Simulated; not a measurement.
# Pa: from pressures at one cell to lattice constants

```cif
data_structure
_symmetry_space_group_name_H-M 'I4/mmm'
_symmetry_Int_Tables_number 139
_cell_length_a 3.9400
_cell_length_b 3.9400
_cell_length_c 3.2440
_cell_angle_alpha 90.000
_cell_angle_beta 90.000
_cell_angle_gamma 90.000
_cell_volume 50.36
loop_
_atom_site_label
_atom_site_type_symbol
_atom_site_symmetry_multiplicity
_atom_site_Wyckoff_symbol
_atom_site_fract_x
_atom_site_fract_y
_atom_site_fract_z
_atom_site_occupancy
Pa1 Pa 2 a 0.00000 0.00000 0.00000 1
```

The runs use the primitive cell with vectors (-1.970, 1.970, 1.622), (1.970, -1.970, 1.622), (1.970, 1.970, -1.622) Å, to which the k mesh refers.

The cell is COD entry 1537782, as deposited and not checked against the literature; nothing was relaxed.

Where the f shell is localised, expect the real compound to differ from this run without U.

No spin–orbit coupling, which matters for the heavy atoms here.

All-electron LAPW, scalar-relativistic.

Sampling and basis: a Γ-centred 13×13×13 k mesh, Fermi–Dirac smearing of 0.05 eV, basis error target 0.5 meV/atom, no spin polarisation.

With PBE, a Birch–Murnaghan fit over five volumes gives V0 = 24.79 Å³/atom, B0 = 92.3 GPa and B0′ = 3.39. At the listed cell (25.18 Å³/atom) the functionals give these pressures:

| functional | P (GPa) |
| --- | --- |
| PBE | -1.39 |
| LDA | -8.55 |
| PBEsol | -6.52 |
| r²SCAN | -2.34 |

Taking the stiffness at this cell, B = B0 + B0′P = 87.6 GPa, to hold for all functionals, estimate each one's zero-pressure volume for this shape.

Murnaghan's form from the cell, V0 = V (1 − B0′P/B)^(−1/B0′), gives PBEsol 23.56, r²SCAN 24.54 Å³/atom, against 24.79 for PBE; in length, PBEsol -1.7 %, r²SCAN -0.3 % from PBE. Each functional's own stiffness differs, by 20 to 30 % at times, and the shifts of volume are uncertain by as much. LDA lies too far from zero pressure for this estimate.

A second r²SCAN run at V/V(cell) = 1.04 gives -5.63 GPa. Use both r²SCAN points to improve its estimate.

The mean modulus over that step is −ΔP/Δln V = 84 GPa. A Murnaghan curve with the same B0′ through both points has B0 = 98 GPa and V0 = 24.56 Å³/atom, which confirms the first estimate of 24.54.

Timing: 9 timed runs behind this took 20 to 36 s of wall time each (median 24 s), on one thread of Intel Xeon Platinum 8488C (Sapphire Rapids), where recorded. Some hosts were shared, and the program was a development build.
